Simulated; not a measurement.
# Sr$_{2}$InPt$_{2}$ squeezed and stretched

A database entry relaxed whole under r2SCAN (C2/c):

```xyz
10
Lattice="5.1577 -3.0064 -0.0039 5.1577 3.0064 -0.0039 -1.9066 0.0000 8.1271" Properties=species:S:1:pos:R:3 pbc="T T T"
Sr    2.9588    0.8540    2.8670
Sr    6.4032    0.8540    1.1888
Sr    5.4499   -0.8540    5.2524
Sr    2.0056   -0.8540    6.9305
In    4.6810   -2.2127    2.0279
In    3.7277    2.2127    6.0915
Pt    6.5692   -2.1760    0.0152
Pt    2.7928   -2.1760    4.0406
Pt    1.8395    2.1760    8.1042
Pt    5.6159    2.1760    4.0788
```

The cell was scaled uniformly, its shape held, and the atoms relaxed at each volume with plane-wave PAW DFT (r2SCAN, 500 eV, 6×6×4 Γ-centred mesh, fermi-dirac occupations of width 0.100 eV; no spin, no spin-orbit coupling). One row is withheld.

| volume (Å³/atom) | energy over the lowest (meV/atom) | pressure (GPa) |
| --- | --- | --- |
| 23.687 | 21.0 | 4.83 |
| 24.191 | 8.8 | 3.04 |
| 24.695 | 2.0 | 1.43 |
| 25.199 | 0.0 | 0.00 |
| 25.703 | 2.3 | -1.29 |
| 26.207 | ? | ? |
| 26.711 | 17.9 | -3.46 |

Q: Fit the pressures of the other rows to the third-order Birch-Murnaghan form.

A: With f = [(V₀/V)^(2/3) − 1]/2 and P = 3B₀f(1 + 2f)^(5/2)[1 + 3(B₀′ − 4)f/2], least squares gives V₀ = 25.20 Å³ an atom, B₀ = 67.8 GPa and B₀′ = 4.6; the rows miss the fit by less than 0.01 GPa. The slope of the energies differs from these pressures by 0.07 GPa, since they are taken to zero smearing while pressures follow the free energy.

Q: What does the withheld row hold?

A: The fit gives -2.44 GPa at 26.207 Å³; the run gave -2.44 GPa and 8.4 meV an atom.

Caveats: the shape of the cell was held, so B₀ is an upper bound where the axes differ in stiffness; 0 K, fixed nuclei; the symmetry was kept, and this need not be the phase that is stable at 0 K; one mesh for all volumes; every run is gapless at this level; pressure is positive in compression.

Timing: 8 timed runs behind this (inputs of 10 atoms) took 50 s to 2.2 min of wall time each (median 1.9 min), on 4 threads of Intel Xeon Platinum 8375C (Ice Lake). Launch command: `dft run input.yaml --threads 4 --pin off --max-ram 10240MiB --backend cpu --events-out ev --progress --plain --runs-dir out`. The hosts were shared with other jobs. The program was a development build.
